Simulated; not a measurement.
# Ti3Nb (I4/mmm): notebook

One crystal, Ti3Nb, is run at these levels: LDA; tasks: single point, equation of state.

Program: an electronic-structure code. These are calculated values, not measurements. Logs are shortened: lines on timing, memory, paths and dates and some standing lists are left out, and cuts for length are marked.

### 1 Starting point

It takes space group I4/mmm (No. 139, tetragonal). Conventional cell: a = 3.955 Å, b = 3.955 Å, c = 8.983 Å, α = 90.00°, β = 90.00°, γ = 90.00°. Nb (site symmetry 4/mmm) is surrounded by 12 Ti at 2.80 to 2.99 Å. Ti (site symmetry 4/mmm) is surrounded by 4 Nb at 2.80 Å and 8 Ti at 2.99 Å. Ti (site symmetry -4m2) is surrounded by 8 Ti at 2.80 to 2.99 Å and 4 Nb at 2.99 Å.

The cell comes from a database or a generator and needn't be the stable form of this composition.

### 2 Single point, LDA, 16.51 Å³/atom (volume scaled by 0.94)

The input, input.yaml:

```yaml
crystal:
  lattice:
    - [-1.9372010806, 1.9372010806, 4.3998227623]
    - [1.9372010806, -1.9372010806, 4.3998227623]
    - [1.9372010806, 1.9372010806, -4.3998227623]
  atoms:
    - { symbol: Nb, position: [0.0, 0.0, 0.0] }
    - { symbol: Ti, position: [0.5, 0.5, 0.0] }
    - { symbol: Ti, position: [0.25, 0.75, 0.5] }
    - { symbol: Ti, position: [0.75, 0.25, 0.5] }
hamiltonian:
  xc: lda
  pseudopotentials: { kind: paw }
kpoints:
  mp_grid: { grid: [9, 9, 9] }
scf:
  occupations: { method: fermi_dirac, width: 0.05 }
output:
  forces: true
  stress: true
  eigenvalues: true
```

Potentials or basis: built-in PAW.

Run with:

```sh
dft run input.yaml --threads 2 --pin off --max-ram 5632MiB --backend cpu --events-out ev --progress --plain --runs-dir out
```

Output:

```text
Warning: RAYON_NUM_THREADS=2 ignored (pool sized by the plan → 2); use --threads N
Engine: dft, aarch64-unknown-linux-gnu
Pseudopotentials: kind: paw
Pseudopotential: Nb, paw, valence charge 13, recommended cutoff 420 eV (normal), Nb.paw
Pseudopotential: Ti, paw, valence charge 12, recommended cutoff 420 eV (normal), Ti.paw
Functional definition: SPW92
  exchange = slater_x
  correlation = pw_c
Crystal: 4 atoms, lattice volume = 66.046 Å³
Basis set: ecut = 420 eV, 1323 PW (Γ)
Bands: 30, of which v1, the nominal top of the filled ones, is band 25 counted from 1 (24 counted from 0)
Symmetry: 16 space group operations
Space group: I4/mmm (ITA 139), of the structure as read, at distance tolerance 4.0e-5 Å
k-points: 75 of 729
Non-local potential: Nb, projectors of the file, l = 0: 3, l = 1: 2, l = 2: 2, l = 3: 1
Non-local potential: Ti, projectors of the file, l = 0: 3, l = 1: 2, l = 2: 3, l = 3: 1
PAW form: soft (Blöchl's): semilocal exchange-correlation on the pseudo side does not see the compensation charge
PAW frozen core: Nb, regenerated for the run's functional, and the local potential with it (the file was generated under x = pbe(κ = 0.804, μ = 0.2195149727645171), c = pbe(β = 0.06672455060314922))
PAW frozen core: Ti, regenerated for the run's functional, and the local potential with it (the file was generated under x = pbe(κ = 0.804, μ = 0.2195149727645171), c = pbe(β = 0.06672455060314922))
PAW one-centre angular grid: Nb, 590 points (default); XC on 64 Gauss nodes
PAW one-centre angular grid: Ti, 590 points (default); XC on 64 Gauss nodes
Initial density: superposition of atomic densities (neutral atoms: chi_scale 0, normalization atom), corrected by the library's trained network
Initial wavefunctions: pseudopotential atomic-orbital guess
Functional: x = slater, c = lda
SCF iter   1: F=—  HF=-11793.217447 eV  |F-HF|=—  |Δ(HF+E_count)|=         —  Δρ=7.63e-3  dr2=2.60e-2  ethr=1.77e-3  ⟨swp⟩=4.1  Hψ=8714  notcnv=0
preconditioner: auto → Kerker (q_TF=auto, 2.596 Å⁻¹)  [metal: Δε(μ)=0.016 eV  Ē_g=2.747 eV  σ=0.050 eV  W_gap=0.08  n_scr=14 (ndim 8)  ℏωp=18.8 eV  f_vac=0.000  D(μ)=6.64/eV (n_scr^D=92)]
SCF iter   2: F=—  HF=-11793.213607 eV  |F-HF|=—  |Δ(HF+E_count)|=   3.84e-3  Δρ=4.00e-3  dr2=6.99e-3  ethr=5.30e-5  ⟨swp⟩=1.9  Hψ=3041  notcnv=0
SCF iter   3: F=—  HF=-11793.212840 eV  |F-HF|=—  |Δ(HF+E_count)|=   7.68e-4  Δρ=5.56e-4  dr2=1.15e-4  ethr=1.43e-5  ⟨swp⟩=2.0  Hψ=2804  notcnv=0
SCF iter   4: F=—  HF=-11793.212838 eV  |F-HF|=—  |Δ(HF+E_count)|=   1.44e-6  Δρ=1.65e-4  dr2=2.05e-5  ethr=2.35e-7  ⟨swp⟩=2.3  Hψ=3157  notcnv=0
SCF iter   5: F=—  HF=-11793.212836 eV  |F-HF|=—  |Δ(HF+E_count)|=   2.12e-6  Δρ=2.80e-5  dr2=5.13e-7  ethr=4.19e-8  ⟨swp⟩=2.0  Hψ=2767  notcnv=0
SCF iter   6: F=-11793.212836 eV  HF=-11793.212836 eV  |F-HF|=2.69e-8  |Δ(HF+E_count)|=   7.86e-8  Δρ=7.38e-6  dr2=4.31e-8  ethr=2.04e-10  ⟨swp⟩=4.9  Hψ=7717  notcnv=0
SCF 1 converged in 6 iterations: F = -11793.212836 eV  dr2 = 4.31e-8
SCF converged after 6 iterations
Free energy (F): -11793.212836 eV
Harris-Foulkes:  -11793.212836 eV  (|F-HF|=2.69e-8)
Internal energy: -11793.158716 eV  (E = F + TS)
E sigma→0 (E₀):  -11793.185776 eV
Entropy (-TS):   -0.054120 eV (-13.530 meV/atom)
Fermi energy:    15.172527 eV
--- Per-component energies (eV) ---
  E_band       = -493.943162
  E_kinetic    = 1218.798415
  E_local      = -3019.791107  (includes V_loc(G=0)·N_el)
  E_nonlocal   = 162.091585
  E_hartree    = 1176.270521
  E_xc         = -466.083383
  E_vxc        = -579.748607  (∫ρ·V_xc dr)
  E_paw        = -5963.244829  (= ΣΔE_a)
  E_vpaw       = -627.838874  (= ΣTr[D̂ρ^β])
  E_aug_tail   = 0.000314  (compensation charges beyond the density's cutoff)
  E_ewald      = -4902.603778
  E_core_change = 1.403545  (= ΣΔE_core)
  E_smearing   = -0.054120  (= −TS)
  E_closure    = 0.000000  (closes the sum)
  Σ components = -11793.212836   (vs F -11793.212836, Δ=0.00e0)
--- Forces (eV/Å), atoms counted from 1 ---
  atom   1  Nb    -0.00000000     0.00000000     0.00000000
  atom   2  Ti     0.00000000    -0.00000000    -0.00000000
  atom   3  Ti    -0.00000000     0.00000000     0.00000000
  atom   4  Ti     0.00000000    -0.00000000     0.00000000
  max |Σ_I F_I| component: 1.73e-18 eV/Å
--- Stress (GPa, compression-positive) ---
       -2.140604       0.000000       0.000000
        0.000000      -2.140604       0.000000
       -0.000000      -0.000000      -1.384000
  P = ⅓ Tr σ = -1.8884 GPa (-18.884 kbar)
--- Band table (eV; the first three rows and the last of 75) ---
  k-point 0: bands = ["-40.7894", "-40.5979", "-40.5843", "-38.8394", "-17.5584", "-17.5584", "-17.5564", "-17.2975", "-17.2975", "-17.1906", "-17.0098", "-17.0098", "-16.9819", "-14.9615", "-14.9615", "-14.9460", "9.0596", "11.9722", "12.4562", "13.0013", "13.2375", "14.4668", "14.4668", "14.9870", "14.9870", "15.1888", "16.4601", "16.4601", "17.0370", "17.1213"]
  k-point 1: bands = ["-40.7776", "-40.6077", "-40.5841", "-38.8413", "-17.5874", "-17.5216", "-17.4900", "-17.3457", "-17.2766", "-17.1594", "-17.0805", "-17.0026", "-16.9867", "-15.0049", "-14.9590", "-14.9489", "9.3789", "12.2290", "12.7285", "13.2046", "13.4441", "14.0624", "14.5866", "14.6829", "15.1781", "15.3677", "16.1463", "16.5149", "16.5609", "17.1293"]
  k-point 2: bands = ["-40.7470", "-40.6322", "-40.5849", "-38.8450", "-17.6380", "-17.4503", "-17.4292", "-17.3145", "-17.3138", "-17.2045", "-17.1173", "-17.0042", "-16.9859", "-15.0650", "-14.9566", "-14.9526", "10.2545", "12.8260", "13.2560", "13.5090", "13.6170", "13.9348", "14.0328", "15.0041", "15.5612", "15.6351", "15.6795", "15.7000", "16.8253", "16.8638"]
  k-point 74: bands = ["-40.7619", "-40.6051", "-40.6018", "-38.8439", "-17.6076", "-17.6063", "-17.3469", "-17.2212", "-17.2169", "-17.1928", "-17.1736", "-17.0306", "-17.0172", "-15.0039", "-14.9697", "-14.9664", "11.1749", "11.3813", "11.8074", "12.3395", "12.9504", "12.9640", "13.7696", "14.3340", "15.3734", "15.5620", "17.5608", "17.6988", "17.8122", "17.8956"]
```

It took 3 s on 2 threads of Arm Neoverse V2, shared host; peak memory 0.42 GiB.

What came out:

```yaml
Free_energy: -11793.2128 eV
Pressure: -1.9 GPa
Band_gap_on_the_k_mesh: none (metal or under the smearing width)
```

Caveat: the PAW data sets come from PBE, with cores solved anew for the run's functional, which leaves a small shift of forces and pressure.

### 3 Single point, LDA, 16.86 Å³/atom (volume scaled by 0.96)

input.yaml, as its differences from that of step 2:

```diff
@@ -2,5 +2,5 @@
   lattice:
-    - [-1.9372010806, 1.9372010806, 4.3998227623]
-    - [1.9372010806, -1.9372010806, 4.3998227623]
-    - [1.9372010806, 1.9372010806, -4.3998227623]
+    - [-1.9508437912, 1.9508437912, 4.4308084506]
+    - [1.9508437912, -1.9508437912, 4.4308084506]
+    - [1.9508437912, 1.9508437912, -4.4308084506]
   atoms:
```

Potentials or basis: built-in PAW.

Run with:

```sh
dft run input.yaml --threads 2 --pin off --max-ram 5632MiB --backend cpu --events-out ev --progress --plain --runs-dir out
```

Run time: 3.1 s. Hardware: 2 threads of Arm Neoverse V2, shared host; peak memory 0.41 GiB.

Results (log left out):

| Quantity | Value |
| --- | --- |
| Free energy | -11793.1844 eV |
| Pressure | -4.6 GPa |
| Band gap on the k mesh | none (metal or under the smearing width) |

Caveat: the PAW data sets come from PBE, with cores solved anew for the run's functional, which leaves a small shift of forces and pressure.

### 4 Single point, LDA, 17.21 Å³/atom (volume scaled by 0.98)

input.yaml, as its differences from that of step 3:

```diff
@@ -2,5 +2,5 @@
   lattice:
-    - [-1.9508437912, 1.9508437912, 4.4308084506]
-    - [1.9508437912, -1.9508437912, 4.4308084506]
-    - [1.9508437912, 1.9508437912, -4.4308084506]
+    - [-1.9642983115, 1.9642983115, 4.4613667159]
+    - [1.9642983115, -1.9642983115, 4.4613667159]
+    - [1.9642983115, 1.9642983115, -4.4613667159]
   atoms:
```

Run with:

```sh
dft run input.yaml --threads 2 --pin off --max-ram 5632MiB --backend cpu --events-out ev --progress --plain --runs-dir out
```

It took 3.4 s on 2 threads of Arm Neoverse V2, shared host; peak memory 0.42 GiB.

The run converged. Its results:

* Free energy: -11793.1335 eV
* Pressure: -7.0 GPa
* Band gap on the k mesh: none (metal or under the smearing width)

Caveat: the PAW data sets come from PBE, with cores solved anew for the run's functional, which leaves a small shift of forces and pressure.

### 5 Single point, LDA, 17.57 Å³/atom

input.yaml, as its differences from that of step 4:

```diff
@@ -2,5 +2,5 @@
   lattice:
-    - [-1.9642983115, 1.9642983115, 4.4613667159]
-    - [1.9642983115, -1.9642983115, 4.4613667159]
-    - [1.9642983115, 1.9642983115, -4.4613667159]
+    - [-1.977571, 1.977571, 4.491512]
+    - [1.977571, -1.977571, 4.491512]
+    - [1.977571, 1.977571, -4.491512]
   atoms:
```

Run with:

```sh
dft run input.yaml --threads 2 --pin off --max-ram 5632MiB --backend cpu --events-out ev --progress --plain --runs-dir out
```

Run time: 3.4 s. Hardware: 2 threads of Arm Neoverse V2, shared host; peak memory 0.42 GiB.

Results (log left out):

```yaml
Free_energy: -11793.0623 eV
Pressure: -9.2 GPa
Band_gap_on_the_k_mesh: none (metal or under the smearing width)
```

Caveat: the PAW data sets come from PBE, with cores solved anew for the run's functional, which leaves a small shift of forces and pressure.

### 6 Single point, LDA, 17.92 Å³/atom (volume scaled by 1.02)

input.yaml, as its differences from that of step 5:

```diff
@@ -2,5 +2,5 @@
   lattice:
-    - [-1.977571, 1.977571, 4.491512]
-    - [1.977571, -1.977571, 4.491512]
-    - [1.977571, 1.977571, -4.491512]
+    - [-1.9906678784, 1.9906678784, 4.5212579795]
+    - [1.9906678784, -1.9906678784, 4.5212579795]
+    - [1.9906678784, 1.9906678784, -4.5212579795]
   atoms:
```

Potentials or basis: built-in PAW.

Run with:

```sh
dft run input.yaml --threads 2 --pin off --max-ram 5632MiB --backend cpu --events-out ev --progress --plain --runs-dir out
```

Wall time 3.6 s (2 threads of Arm Neoverse V2, shared host); peak memory 0.42 GiB.

Results (log left out):

| Item | Value |
| --- | --- |
| Free energy | -11792.9727 eV |
| Pressure | -11.2 GPa |
| Band gap on the k mesh | none (metal or under the smearing width) |

Caveat: the PAW data sets come from PBE, with cores solved anew for the run's functional, which leaves a small shift of forces and pressure.

### 7 Single point, LDA, 18.27 Å³/atom (volume scaled by 1.04)

input.yaml, as its differences from that of step 6:

```diff
@@ -2,5 +2,5 @@
   lattice:
-    - [-1.9906678784, 1.9906678784, 4.5212579795]
-    - [1.9906678784, -1.9906678784, 4.5212579795]
-    - [1.9906678784, 1.9906678784, -4.5212579795]
+    - [-2.0035946554, 2.0035946554, 4.5506176202]
+    - [2.0035946554, -2.0035946554, 4.5506176202]
+    - [2.0035946554, 2.0035946554, -4.5506176202]
   atoms:
@@ -21 +21,5 @@
   eigenvalues: true
+  write_density: true
+  write_potential: true
+  elf: true
+  volumetric_format: npy
```

Run with:

```sh
dft run input.yaml --threads 2 --pin off --max-ram 5632MiB --backend cpu --events-out ev --progress --plain --runs-dir out
```

Run time: 5.1 s. Hardware: 2 threads of Arm Neoverse V2, shared host; peak memory 0.43 GiB.

Results (log left out):

* Free energy: -11792.8664 eV
* Pressure: -13.0 GPa
* Band gap on the k mesh: none (metal or under the smearing width)

Caveat: the PAW data sets come from PBE, with cores solved anew for the run's functional, which leaves a small shift of forces and pressure.

### 8 Single point, LDA, 18.62 Å³/atom (volume scaled by 1.06)

input.yaml, as its differences from that of step 7:

```diff
@@ -2,5 +2,5 @@
   lattice:
-    - [-2.0035946554, 2.0035946554, 4.5506176202]
-    - [2.0035946554, -2.0035946554, 4.5506176202]
-    - [2.0035946554, 2.0035946554, -4.5506176202]
+    - [-2.0163567489, 2.0163567489, 4.5796032273]
+    - [2.0163567489, -2.0163567489, 4.5796032273]
+    - [2.0163567489, 2.0163567489, -4.5796032273]
   atoms:
@@ -21,5 +21 @@
   eigenvalues: true
-  write_density: true
-  write_potential: true
-  elf: true
-  volumetric_format: npy
```

Run with:

```sh
dft run input.yaml --threads 2 --pin off --max-ram 5632MiB --backend cpu --events-out ev --progress --plain --runs-dir out
```

Wall time 4.3 s (2 threads of Arm Neoverse V2, shared host); peak memory 0.43 GiB.

The run converged. Its results:

```
Free energy            : -11792.7450 eV
Pressure               : -14.6 GPa
Band gap on the k mesh : none (metal or under the smearing width)
```

Caveat: the PAW data sets come from PBE, with cores solved anew for the run's functional, which leaves a small shift of forces and pressure.

### 9 Equation of state, LDA

Potentials or basis: built-in PAW.

No new run: the results of the series are fitted here.

What came out:

- Equilibrium volume: 16.28 Å³/atom (rough: see the caveat)
- Bulk modulus at fixed shape and positions: 139 GPa (rough)

Energy against volume, from the lowest point:
| volume (Å³/atom) | energy (meV/atom) |
| --- | --- |
| 16.511 | 0.00 |
| 16.863 | 7.12 |
| 17.214 | 19.84 |
| 17.565 | 37.63 |
| 17.917 | 60.03 |
| 18.268 | 86.60 |
| 18.619 | 116.95 |

Caveat: the minimum lies near or beyond the end of the volumes run; the cell was scaled at fixed shape and fractional positions, which overstates the stiffness of a crystal with free parameters, most of all of layers and chains.
